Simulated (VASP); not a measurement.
# Sn: how does this run end? (energy difference of two geometries)

Sn, Fd-3m (no. 227), 2 atoms in the cell. r2SCAN, energy difference of two geometries; PAW potentials Sn_d (PBE set).

INCAR:
```
SYSTEM = Sn
ALGO = Normal
EDIFF = 1E-6
ENCUT = 310
GGA_COMPAT = .FALSE.
ISIF = 2
ISMEAR = 2
KPAR = 2
LASPH = .TRUE.
LCHARG = .FALSE.
LMIXTAU = .TRUE.
LREAL = .FALSE.
LWAVE = .FALSE.
METAGGA = R2SCAN
NBANDS = 13
NELM = 93
PREC = Accurate
SIGMA = 0.1
```

KPOINTS:
```
Automatic mesh
0
Gamma
  10 10 10
  0 0 0
```

POSCAR:
```
Sn
1.0
    0.0000000000      3.2333428000      3.2333428000
    3.2333428000      0.0000000000      3.2333428000
    3.2333428000      3.2333428000      0.0000000000
Sn
2
Direct
    0.7500000000      0.7500000000      0.7500000000
    0.5000000000      0.5000000000      0.5000000000
```

Commands:
```
cat potpaw_PBE.64/Sn_d/POTCAR > POTCAR
mpirun -np 2 vasp_std > vasp.out
```

## Answer

VASP stops with «The number of bands is not sufficient to hold all electrons. I am sorry, but this calculation does not make sense. If you want to calculate only selected states, you need to set either EFERMI or EREF. EREF specifies around which energy states are supposed to be calculated. I found NBANDS = 13, NELECT = 28».

Cause: too few bands. NBANDS has to hold all electrons and, with smearing, some empty bands too.

Changes that mend it:
```
- NBANDS = 13
```

The faulty run was also given a lower NELM, to keep it short.
